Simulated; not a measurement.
Al2O3:

```xyz
5
Lattice="1.5008 0.8665 5.7667 -1.5008 0.8665 5.7667 0.0000 -1.7330 5.7667" Properties=species:S:1:pos:R:3 pbc="T T T"
Al    0.0000    0.0000    5.3066
Al    0.0000    0.0000   13.9623
O     0.0000    0.0000    3.3475
O     0.0000    0.0000    7.2293
O     0.0000    0.0000   16.8128
```

Measurements of this composition are mostly on another form, of space group No. 167.

```yaml
Program: an electronic-structure code
Task: relaxation of cell and atoms
Functional: LDA
Potentials_or_basis: built-in PAW
Cutoff: "420 eV (not typed: the program's choice for these potentials)"
k_mesh: 10 × 10 × 10
Occupations: fermi-dirac, width 0.05 eV
Spin: no spin polarisation
```

At the start: volume 9.00 Å³/atom.

Problem. Where does the relaxation end?

Solution. It ends after 7 steps and the volume is 8.84 Å³/atom (-1.7 %); space group R3m (No. 160, to 0.05 Å).

Step by step:
| step | energy change (eV) | largest force (eV/Å) | volume (Å³) |
| --- | --- | --- | --- |
| 1 | 0.0000 | 0.0186 | 45.00 |
| 2 | -0.0095 | 0.0320 | 44.64 |
| 3 | -0.0150 | 0.0141 | 44.24 |
| 4 | -0.0149 | 0.0069 | 44.25 |
| 5 | -0.0100 | 0.0068 | 44.25 |
| 6 | -0.0103 | 0.0032 | 44.22 |
| 7 | -0.0100 | 0.0032 | 44.22 |

Final structure:
```yaml
crystal:
  lattice:
    - [1.49406, 0.86260, 5.71831]
    - [-1.49406, 0.86260, 5.71831]
    - [0.00000, -1.72519, 5.71831]
  atoms:
    - { symbol: Al, position: [0.30666, 0.30666, 0.30666] }
    - { symbol: Al, position: [0.80702, 0.80702, 0.80702] }
    - { symbol: O, position: [0.19357, 0.19357, 0.19357] }
    - { symbol: O, position: [0.41790, 0.41790, 0.41790] }
    - { symbol: O, position: [0.97186, 0.97186, 0.97186] }
```

Caveat: the plane-wave basis is chosen anew once the cell has moved, so the energies of steps on either side of that aren't comparable; the pressure holds a Pulay correction of +1.2 GPa for the finite cutoff; the PAW data sets come from PBE, with cores solved anew for the run's functional, which leaves a small shift of forces and pressure.

A run of the LDA cell relaxation behind this (5 atoms in its input) needed 36 s of wall time on one thread of Intel Xeon at 2.3 GHz, with a peak memory of 0.41 GiB. The command was `dft run input.yaml --threads 1 --pin off --max-ram 3584MiB --backend cpu --events-out ev --progress --plain --runs-dir out`. The host was shared, so the time is rough. The program was a development build.
